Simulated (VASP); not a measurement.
Wanted: the native input for a VASP 6.6.1 run.

* Task: single point
* Functional: PBEsol
* Potentials or basis: VASP PAW PBE potentials, release 64 (As, Ga_d)
* Cutoff: 750 eV
* k mesh: 9 × 9 × 9
* Occupations: gaussian, width 0.02 eV
* Spin: spin-orbit coupling, no magnetisation
* Further INCAR settings: ALGO = Normal; EDIFF = 1e-08; NBANDS = 34

The structure of GaAs lies in POSCAR:

```
GaAs
1.0
   -2.4780500000      2.6317040000      1.4848330000
    2.4780500000     -2.6317040000      1.4848330000
    2.4780500000      2.6317040000     -1.4848330000
As Ga
1 1
Direct
    0.9524160000      0.9524160000      0.0000000000
    0.6020630000      0.1020630000      0.5000000000
```

Measurements of this composition are mostly on another form, of space group No. 216.

The input as run:

INCAR

```
  PREC = Accurate
  ENCUT = 750
  EDIFF = 1E-8
  ISMEAR = 0
  SIGMA = 0.02
  LREAL = False
  LASPH = True
  NELM = 100
  ALGO = Normal
  ISIF = 2
  LWAVE = False
  LCHARG = False
  MAGMOM = 0 0 0 0 0 0
  LORBIT = 11
  LSORBIT = True
  GGA_COMPAT = False
  GGA = PS
  NBANDS = 34
```

KPOINTS

```
Automatic mesh
0
Gamma
  9 9 9
```

Potentials or basis: VASP PAW PBE potentials, release 64 (As, Ga_d).

Launch:

```sh
$ cat potpaw_PBE.64/As/POTCAR potpaw_PBE.64/Ga_d/POTCAR > POTCAR
$ mpirun -np 1 vasp_ncl > vasp.out
```

It gave:

```json
{
 "Pressure": "-3.9 GPa",
 "Largest force": "0.045 eV/Å",
 "Valence electrons inside the program's atomic spheres": "As 2.69; Ga 11.52"
}
```

Caveat: the PAW data sets were made with another functional, which shifts forces and pressure a little.

It took 15 min on 1 thread of Intel(R) Xeon(R) Platinum 8488C (Sapphire Rapids), on a shared host, peak memory 0.87 GiB.
